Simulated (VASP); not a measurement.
Here is a VASP 6.6.1 calculation.

The input INCAR:

```
SYSTEM = WO3
PREC = Accurate ; ENCUT = 520
EDIFF = 1E-6 ; ISMEAR = 0
SIGMA = 0.02 ; LREAL = .FALSE.
LASPH = .TRUE. ; NELM = 60
ALGO = Normal ; ISIF = 2
LWAVE = .FALSE. ; LCHARG = .FALSE.
GGA = PE ; LORBIT = 11
```

Contents of KPOINTS:

```
Automatic mesh
0
G
  7 7 7
  0 0 0
```

The input POSCAR:

```
WO3
1.0
    3.8062047500      0.0000000000      0.0000000000
    0.0000000000      3.8062047500      0.0000000000
    0.0000000000      0.0000000000      3.8062047500
W O
1 3
Direct
    0.0000000000      0.0000000000      0.0000000000
    0.5000000000      0.0000000000      0.0000000000
    0.0000000000      0.5000000000      0.0000000000
    0.0000000000      0.0000000000      0.5000000000
```

Potentials or basis: VASP PAW PBE potentials, release 64 (W_sv, O).

Launch:

```console
$ cat potpaw_PBE.64/W_sv/POTCAR potpaw_PBE.64/O/POTCAR > POTCAR
$ mpirun -np 1 vasp_std > vasp.out
```

**Question.** Estimate the pressure.

**Answer.** 5.4 GPa.

**Question.** Predict the band gap on the k mesh.

**Answer.** 0.69 eV, indirect (least direct gap 1.69 eV).

Caveat: spin-orbit coupling is left out, which moves the levels of the heavy elements; an odd mesh through Γ misses points on the zone boundary, where band edges often lie. As with any semilocal functional, this PBE gap is likely too small.

Time and hardware: the VASP run behind this (4 atoms in its input) took 17 s (wall time) on one MPI rank of Intel Xeon Platinum 8259CL (Skylake/Cascade Lake). The host was shared, so the time is rough.
